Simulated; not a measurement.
Density of states of SrAg₂ (Imma, a = 4.874 Å, b = 7.774 Å, c = 8.335 Å, α = 90.00°, β = 90.00°, γ = 90.00°), in states per eV and primitive cell, averaged over bins of 0.5 eV. The calculation used DFT PBE, scalar-relativistic, plane waves, PAW.

Cutoff 420 eV; k points 10×10×10 on the computed 6-atom cell (Γ-centred); Gaussian smearing, width 0.10 eV; no spin polarisation.

The cell is relaxed at this level. The states (both spins) are summed by tetrahedra on a 15×15×15 mesh at the self-consistent density. Energies are bin centres; the table starts no lower than −8 eV and ends at 6 eV, or lower where the solved bands end.

It is a metal at this level.

```csv
E − E_F (eV),total,Ag 4d,Ag 5s,Sr 5s,Sr 4p
-5.70,0.75,0.38,0.23,0.11,0.00
-5.20,24.38,22.78,1.13,0.31,0.04
-4.70,23.27,21.13,1.64,0.30,0.05
-4.20,16.78,16.10,0.33,0.20,0.02
-3.70,16.98,16.16,0.45,0.26,0.02
-3.20,2.21,1.17,0.65,0.34,0.02
-2.70,1.88,0.48,1.04,0.29,0.02
-2.20,2.46,0.46,1.64,0.21,0.02
-1.70,1.68,0.21,1.13,0.19,0.01
-1.20,1.68,0.14,0.95,0.35,0.01
-0.70,2.18,0.13,1.04,0.55,0.01
-0.20,1.97,0.09,0.69,0.57,0.00
0.30,2.84,0.09,0.61,0.77,0.00
0.80,4.34,0.08,0.42,0.46,0.00
1.30,4.26,0.06,0.23,0.11,0.00
1.80,4.62,0.07,0.18,0.14,0.00
2.30,3.11,0.04,0.06,0.06,0.00
2.80,2.20,0.03,0.04,0.06,0.00
3.30,2.92,0.04,0.08,0.10,0.00
3.80,3.15,0.03,0.07,0.11,0.00
4.30,5.10,0.04,0.21,0.16,0.00
4.80,6.12,0.04,0.37,0.31,0.00
5.30,4.27,0.03,0.62,0.25,0.00
```

The columns after the total are the main Löwdin projections on the occupied valence shells of the potentials; 1 other is left out. The rest of the total lies in those, in shells that are empty in the free atom, which aren't projected, and between the atoms.

Time and hardware: 3 timed runs behind this took 2.9 s to 11 min of wall time each, on one thread (processor not recorded). For example: PBE single point, 11 min. Launch command of the longest: `dft run input.yaml --threads 1 --pin off --max-ram 2560MiB --backend cpu --events-out ev --progress --plain --runs-dir out`. The program was a development build.
